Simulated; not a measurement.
LaP:

```
La P
1.0
     0.00000    3.01250    3.01250
     3.01250    0.00000    3.01250
     3.01250    3.01250    0.00000
La P
1 1
Direct
  0.00000 0.00000 0.00000
  0.50000 0.50000 0.50000
```

```yaml
Program: an electronic-structure code
Task: single point
Functional: PBE
Potentials_or_basis: built-in PAW
Cutoff: "420 eV (not typed: the program's choice for these potentials)"
k_mesh: 8 × 8 × 8
Occupations: fermi-dirac, width 0.05 eV
Spin: no spin polarisation
```

On this cell: pressure 1.0 GPa; largest force zero by symmetry; band gap on the k mesh none (metal or under the smearing width).

The same run follows on a disturbed copy (atoms moved at random, drawn with an rms of 0.05 Å):

```
La P
1.0
     0.00000    3.01250    3.01250
     3.01250    0.00000    3.01250
     3.01250    3.01250    0.00000
La P
1 1
Direct
  0.01133 0.99369 0.99740
  0.48701 0.49990 0.50433
```

Q: What changes?

A: The energy (extrapolated to zero smearing) moves by +3.9 meV/atom; pressure 1.1 GPa; largest force 0.203 eV/Å; band gap on the k mesh 0.05 eV, indirect (least direct gap 0.24 eV).

Forces in eV/Å, atoms in the order of the input:
```
La   0.093 -0.125 -0.130
P   -0.093  0.125  0.130
```

Stress tensor (GPa, compression positive):
```
 1.06  0.06  0.06
 0.06  1.16 -0.07
 0.06 -0.07  1.18
```

Caveats: spin-orbit coupling is left out, which moves the levels of the heavy elements (some runs).

A k mesh can miss the band edges.

Time and hardware: of two timed runs behind this (PBE single point; inputs of 2 atoms), the shorter took 2.1 s of wall time and the longer 24 s, on one thread of Intel Xeon at 2.3 GHz. Launch command: `dft run input.yaml --threads 1 --pin off --max-ram 3584MiB --backend cpu --events-out ev --progress --plain --runs-dir out`. The hosts were shared, and the program was a development build.
